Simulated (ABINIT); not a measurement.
The system is SiO2.

```
Si O
1.0
     4.91656    0.00000    0.00000
    -2.45828    4.25786    0.00000
     0.00000    0.00000    5.43163
Si O
3 6
Direct
  0.46880 0.00000 0.66667
  0.53120 0.53120 0.00000
  0.00000 0.46880 0.33333
  0.73144 0.14454 0.45218
  0.85546 0.58690 0.11885
  0.41310 0.26856 0.78551
  0.26856 0.41310 0.21449
  0.58690 0.85546 0.88115
  0.14454 0.73144 0.54782
```

The cell comes from a database or a generator and needn't be the stable form of this composition.

Base run:

| Quantity | Value |
| --- | --- |
| Program | ABINIT 10.8.3 (patched build) |
| Functional | PBE |
| Potentials or basis | JTH PAW PBE v2.0 |
| Cutoff | 626 eV |
| k mesh | 6 × 6 × 5 |
| Occupations | fermi-dirac, width 0.05 eV |
| Spin | no spin polarisation |

Its results: band gap on the k mesh 5.93 eV, indirect (least direct gap 6.23 eV); pressure 3.6 GPa; largest force 0.144 eV/Å.

Problem. The run is repeated on the same cell with these changes: functional from PBE to PBEsol. What comes out?

Solution. Band gap on the k mesh 5.81 eV, indirect (least direct gap 6.12 eV); pressure 0.9 GPa; largest force 0.050 eV/Å.

PBEsol binds more tightly than PBE, so the same cell stands under less pressure.

Caveats: the atomic spheres overlap; the PAW data sets were made with another functional, which shifts forces and pressure a little (some runs).

Wall time of the runs with 9 atoms in the input: PBEsol band structure, 9.8 min on one thread of Arm Neoverse V2; PBE band structure, 9.9 min on one thread of Arm Neoverse V1. Launch command: `abinit run.abi > log 2>&1`. This isn't a like-for-like benchmark. The hosts were shared with other jobs, which can slow a run.
